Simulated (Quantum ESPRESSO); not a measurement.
# Ir2Ru3 in Quantum ESPRESSO: notebook, part 2 of 2

Quantum ESPRESSO 7.5. The steps go on from the part before.

### 3 Work function, PBE

Input file pw.in:

```
&CONTROL
  calculation = 'scf'
  prefix = 'pwscf'
  outdir = './tmp'
  pseudo_dir = './pseudo'
  tprnfor = .true.
  disk_io = 'low'
/
&SYSTEM
  ibrav = 0
  celldm(1) = 8
  nat = 5
  ntyp = 2
  ecutwfc = 84
  nbnd = 54
  occupations = 'smearing'
  smearing = 'fd'
  degauss = 0.01469973
/
&ELECTRONS
  conv_thr = 5d-09
  electron_maxstep = 150
  mixing_beta = 0.3
  mixing_mode = 'local-TF'
/
ATOMIC_SPECIES
Ru   101.0700 Ru.upf
Ir   192.2170 Ir.upf
CELL_PARAMETERS alat
  0.6436669578401   0.0000000000000   0.0000000000000
 -0.3218334789196   0.5574319370659   0.0000000000000
  0.0000000000000   0.0000000000000   5.5891946028873
ATOMIC_POSITIONS crystal
Ru     0.6666666700    0.3333333400    0.3169720090
Ir     0.0000000000    0.0000000000    0.4084860045
Ru     0.6666666700    0.3333333400    0.5000000000
Ir     0.0000000000    0.0000000000    0.5915139955
Ru     0.6666666700    0.3333333400    0.6830279910
K_POINTS automatic
11 11 1 0 0 0
```

Input file pp_density.in:

```
&INPUTPP
  prefix = 'pwscf'
  outdir = './tmp'
  filplot = 'density.dat'
  plot_num = 0
/
&PLOT
  nfile = 1
  filepp(1) = 'density.dat'
  iflag = 3
  output_format = 6
  fileout = 'density.cube'
/
```

Input file pp_potential.in:

```
&INPUTPP
  prefix = 'pwscf'
  outdir = './tmp'
  filplot = 'potential.dat'
  plot_num = 11
/
&PLOT
  nfile = 1
  filepp(1) = 'potential.dat'
  iflag = 3
  output_format = 6
  fileout = 'potential.cube'
/
```

Input file pp_elf.in:

```
&INPUTPP
  prefix = 'pwscf'
  outdir = './tmp'
  filplot = 'elf.dat'
  plot_num = 8
/
&PLOT
  nfile = 1
  filepp(1) = 'elf.dat'
  iflag = 3
  output_format = 6
  fileout = 'elf.cube'
/
```

Potentials or basis: PseudoDojo 0.4.1 SR PBE standard.

On the command line:

```
OMP_NUM_THREADS=1 mpirun -n 2 pw.x -nk 2 -in pw.in > pw.out
OMP_NUM_THREADS=1 mpirun -n 1 pp.x -in pp_density.in > pp_density.out
OMP_NUM_THREADS=1 mpirun -n 1 pp.x -in pp_potential.in > pp_potential.out
OMP_NUM_THREADS=1 mpirun -n 1 pp.x -in pp_elf.in > pp_elf.out
```

pw.out:

```text
This program is part of the open-source Quantum ESPRESSO suite
     for quantum simulation of materials; please cite
         "P. Giannozzi et al., J. Phys.:Condens. Matter 21 395502 (2009);
         "P. Giannozzi et al., J. Phys.:Condens. Matter 29 465901 (2017);
         "P. Giannozzi et al., J. Chem. Phys. 152 154105 (2020);
     in publications or presentations arising from this work. More details at

     Message from routine setup:
     using ibrav=0 with symmetry is DISCOURAGED, use correct ibrav instead

     K-points division:     npool     =       2
     Subspace diagonalization in iterative solution of the eigenvalue problem:
     a serial algorithm will be used

     G-vector sticks info
     --------------------
     sticks:   dense  smooth     PW     G-vecs:    dense   smooth      PW
     Sum         613     613    187               106473   106473   17019

     Using Slab Decomposition

     bravais-lattice index     =            0
     lattice parameter (alat)  =       8.0000  a.u.
     unit-cell volume          =    1026.7678 (a.u.)^3
     number of atoms/cell      =            5
     number of atomic types    =            2
     number of electrons       =        82.00
     number of Kohn-Sham states=           54
     kinetic-energy cutoff     =      84.0000  Ry
     charge density cutoff     =     336.0000  Ry
     scf convergence threshold =      5.0E-09
     mixing beta               =       0.3000
     number of iterations used =            8  local-TF  mixing
     Exchange-correlation= PBE
                           (   1   4   3   4   0   0   0)

     celldm(1)=   8.000000  celldm(2)=   0.000000  celldm(3)=   0.000000
     celldm(4)=   0.000000  celldm(5)=   0.000000  celldm(6)=   0.000000

     crystal axes: (cart. coord. in units of alat)
               a(1) = (   0.643667   0.000000   0.000000 )
               a(2) = (  -0.321833   0.557432   0.000000 )
               a(3) = (   0.000000   0.000000   5.589195 )

     reciprocal axes: (cart. coord. in units 2 pi/alat)
               b(1) = (  1.553598  0.896970 -0.000000 )
               b(2) = (  0.000000  1.793941  0.000000 )
               b(3) = (  0.000000 -0.000000  0.178917 )

     PseudoPot. # 1 for Ru read from file:
     Ru.upf
[... 29 lines left out ...]

   Cartesian axes

     site n.     atom                  positions (alat units)
         1        Ru     tau(   1) = (   0.3218335   0.1858106   1.7716182  )
         2        Ir     tau(   2) = (   0.0000000   0.0000000   2.2831078  )
         3        Ru     tau(   3) = (   0.3218335   0.1858106   2.7945973  )
         4        Ir     tau(   4) = (   0.0000000   0.0000000   3.3060868  )
         5        Ru     tau(   5) = (   0.3218335   0.1858106   3.8175764  )

     number of k points=    16  Fermi-Dirac smearing, width (Ry)=  0.0147
                       cart. coord. in units 2pi/alat
        k(    1) = (   0.0000000   0.0000000   0.0000000), wk =   0.0165289
        k(    2) = (   0.0000000   0.1630855   0.0000000), wk =   0.0991736
        k(    3) = (   0.0000000   0.3261711   0.0000000), wk =   0.0991736
        k(    4) = (   0.0000000   0.4892566   0.0000000), wk =   0.0991736
        k(    5) = (   0.0000000   0.6523422   0.0000000), wk =   0.0991736
        k(    6) = (   0.0000000   0.8154277   0.0000000), wk =   0.0991736
[... 8 lines left out ...]
        k(   15) = (   0.4237087   0.7338849   0.0000000), wk =   0.0991736
        k(   16) = (   0.4237087   0.8969705   0.0000000), wk =   0.0991736

     Dense  grid:   106473 G-vectors     FFT dimensions: (  32,  32, 270)

     Initial potential from superposition of free atoms

     starting charge      81.9974, renormalised to      82.0000

     negative rho (up, down):  5.383E-05 0.000E+00
     Starting wfcs are   50 randomized atomic wfcs +    4 random wfcs

     Self-consistent Calculation

     iteration #  1     ecut=    84.00 Ry     beta= 0.30
     Davidson diagonalization with overlap
     ethr =  1.00E-02,  avg # of iterations =  6.5

     total energy              =   -1067.01279972 Ry
     estimated scf accuracy    <       2.05935911 Ry
[... 111 lines left out ...]
     iteration # 16     ecut=    84.00 Ry     beta= 0.30
     Davidson diagonalization with overlap
     ethr =  1.18E-11,  avg # of iterations =  2.5

     End of self-consistent calculation

          k = 0.0000 0.0000 0.0000 ( 13385 PWs)   bands (ev):

   -84.6465 -84.6465 -64.7970 -64.3442 -64.3442 -41.4646 -41.4506 -41.1473
   -41.1473 -41.1470 -41.1470 -34.8603 -34.3762 -34.3762 -34.3501 -34.3495
   -33.9379 -33.9379 -33.9379 -33.9379  -1.2690  -0.6027   1.5802   2.3431
     2.5833   4.6457   4.6457   4.7818   4.7818   5.0682   5.2134   5.5487
     5.5487   5.6963   6.0887   6.0887   6.4260   6.4260   6.6630   7.0689
     7.0689   7.8338   7.8338   8.4715   8.7723   8.7723   9.0759   9.1893
     9.1893   9.2249   9.2249  13.2665  13.6422  14.7281
[... 143 lines left out ...]
   -84.6005 -84.6005 -64.6892 -64.2371 -64.2371 -41.6058 -41.6033 -41.4938
   -41.4927 -41.3656 -41.3613 -34.9172 -34.7852 -34.7595 -34.4753 -34.4752
   -34.3441 -34.3441 -34.2469 -34.2468   2.3401   2.6288   2.9948   3.1498
     3.3572   3.4558   3.5300   3.8494   4.1345   4.6011   5.4005   5.4312
     6.1335   6.1410   6.4910   6.6146   6.7646   6.9340   7.8258   8.6951
     8.7532   8.9184   9.0647   9.2178   9.3230  13.4638  14.5581  14.6391
    15.0994  15.7498  16.3211  17.2246  17.2258  17.2960

     the Fermi energy is     8.4118 ev

!    total energy              =   -1066.99512475 Ry
     estimated scf accuracy    <          3.6E-09 Ry
     smearing contrib. (-TS)   =      -0.06106012 Ry
     internal energy E=F+TS    =   -1066.93406463 Ry

     The total energy is F=E-TS. E is the sum of the following terms:
     one-electron contribution =   -8494.21948794 Ry
     hartree contribution      =    4260.22014376 Ry
     xc contribution           =    -189.61433472 Ry
     ewald contribution        =    3356.67961427 Ry

     convergence has been achieved in  16 iterations

     Forces acting on atoms (cartesian axes, Ry/au):

     atom    1 type  1   force =     0.00000000   -0.00000000    0.00819601
     atom    2 type  2   force =     0.00000000   -0.00000000   -0.01716618
     atom    3 type  1   force =     0.00000000   -0.00000000    0.00000000
     atom    4 type  2   force =    -0.00000000    0.00000000    0.01716618
     atom    5 type  1   force =     0.00000000    0.00000000   -0.00819601

     Total force =     0.026902     Total SCF correction =     0.000022

=------------------------------------------------------------------------------=
   JOB DONE.
=------------------------------------------------------------------------------=
```

pp_potential.out:

```text
This program is part of the open-source Quantum ESPRESSO suite
     for quantum simulation of materials; please cite
         "P. Giannozzi et al., J. Phys.:Condens. Matter 21 395502 (2009);
         "P. Giannozzi et al., J. Phys.:Condens. Matter 29 465901 (2017);
         "P. Giannozzi et al., J. Chem. Phys. 152 154105 (2020);
     in publications or presentations arising from this work. More details at

     IMPORTANT: XC functional enforced from input :
     Exchange-correlation= PBE
                           (   1   4   3   4   0   0   0)
     Any further DFT definition will be discarded
     Please, verify this is what you really want

     G-vector sticks info
     --------------------
     sticks:   dense  smooth     PW     G-vecs:    dense   smooth      PW
     Sum         613     613    187               106473   106473   17019

     Using Slab Decomposition

     Calling punch_plot, plot_num =  11
     Writing data to file  potential.dat
     Reading data from file  potential.dat

     Writing data to be plotted to file potential.cube
     Plot Type: 3D                     Output format: Gaussian cube

=------------------------------------------------------------------------------=
   JOB DONE.
=------------------------------------------------------------------------------=
```

Run time: 3 min. Hardware: 2 MPI ranks of Arm Neoverse V1, shared host; peak memory 0.58 GiB.

What came out:

```
Free energy                     : -14517.2082 eV
Largest force                   : 0.441 eV/Å
Band gap on the k mesh          : none (metal or under the smearing width)
Work function of the upper face : 5.18 eV
Work function of the lower face : 5.18 eV
```

Forces in eV/Å, atoms in the order of the input:
```
Ru   0.000  0.000  0.211
Ir   0.000  0.000 -0.441
Ru   0.000  0.000  0.000
Ir   0.000  0.000  0.441
Ru   0.000  0.000 -0.211
```

Levels at points of the mesh, in eV from the Fermi level:
```tsv
k point	band 37	band 38	band 39	band 40	band 41	band 42	band 43	band 44	band 45	band 46
(0.00, 0.00, 0.00)	-1.99	-1.99	-1.75	-1.34	-1.34	-0.58	-0.58	0.06	0.36	0.36
```

### 4 Work function, PBE

Changes to pw.in since step 3:

```diff
@@ -17,3 +17,3 @@
   smearing = 'fd'
-  degauss = 0.01469973
+  degauss = 0.02204959
 /
```

pp_density.in is that of step 3.

pp_potential.in is that of step 3.

pp_elf.in is that of step 3.

Potentials or basis: PseudoDojo 0.4.1 SR PBE standard.

On the command line:

```
OMP_NUM_THREADS=1 mpirun -n 2 pw.x -nk 2 -in pw.in > pw.out
OMP_NUM_THREADS=1 mpirun -n 1 pp.x -in pp_density.in > pp_density.out
OMP_NUM_THREADS=1 mpirun -n 1 pp.x -in pp_potential.in > pp_potential.out
OMP_NUM_THREADS=1 mpirun -n 1 pp.x -in pp_elf.in > pp_elf.out
```

pw.out:

```text
This program is part of the open-source Quantum ESPRESSO suite
     for quantum simulation of materials; please cite
         "P. Giannozzi et al., J. Phys.:Condens. Matter 21 395502 (2009);
         "P. Giannozzi et al., J. Phys.:Condens. Matter 29 465901 (2017);
         "P. Giannozzi et al., J. Chem. Phys. 152 154105 (2020);
     in publications or presentations arising from this work. More details at

     Message from routine setup:
     using ibrav=0 with symmetry is DISCOURAGED, use correct ibrav instead

     K-points division:     npool     =       2
     Subspace diagonalization in iterative solution of the eigenvalue problem:
     a serial algorithm will be used

     G-vector sticks info
     --------------------
     sticks:   dense  smooth     PW     G-vecs:    dense   smooth      PW
     Sum         613     613    187               106473   106473   17019

     Using Slab Decomposition

     bravais-lattice index     =            0
     lattice parameter (alat)  =       8.0000  a.u.
[... 375 lines left out ...]
   -41.4348 -41.3164 -41.3120 -34.8702 -34.7381 -34.7010 -34.4537 -34.4536
   -34.3222 -34.3222 -34.2117 -34.2116   2.3804   2.6690   3.0287   3.1926
     3.3884   3.4962   3.5656   3.8889   4.1755   4.6437   5.4245   5.4572
     6.1468   6.1551   6.5130   6.6364   6.7916   6.9591   7.8544   8.7306
     8.7850   8.9549   9.1014   9.2569   9.3672  13.5030  14.5953  14.6651
    15.1363  15.7665  16.3539  17.2239  17.2396  17.3037

     the Fermi energy is     8.4274 ev

!    total energy              =   -1067.03334961 Ry
     estimated scf accuracy    <          3.1E-09 Ry
     smearing contrib. (-TS)   =      -0.13734222 Ry
     internal energy E=F+TS    =   -1066.89600739 Ry

     The total energy is F=E-TS. E is the sum of the following terms:
     one-electron contribution =   -8494.39294811 Ry
     hartree contribution      =    4260.44844280 Ry
     xc contribution           =    -189.63111636 Ry
     ewald contribution        =    3356.67961427 Ry

     convergence has been achieved in  16 iterations

     Forces acting on atoms (cartesian axes, Ry/au):

     atom    1 type  1   force =     0.00000000    0.00000000    0.00439041
     atom    2 type  2   force =     0.00000000   -0.00000000   -0.01699358
     atom    3 type  1   force =     0.00000000    0.00000000    0.00000000
     atom    4 type  2   force =     0.00000000    0.00000000    0.01699358
     atom    5 type  1   force =     0.00000000    0.00000000   -0.00439041

     Total force =     0.024822     Total SCF correction =     0.000283

=------------------------------------------------------------------------------=
   JOB DONE.
=------------------------------------------------------------------------------=
```

It took 2.9 min on 2 MPI ranks of Arm Neoverse V1, shared host; peak memory 0.58 GiB.

These settings aren't checked as converged: the numbers below hold their error.

What came out:

* Free energy: -14517.7283 eV
* Largest force: 0.437 eV/Å
* Band gap on the k mesh: none (metal or under the smearing width)
* Work function of the upper face: 5.14 eV
* Work function of the lower face: 5.14 eV
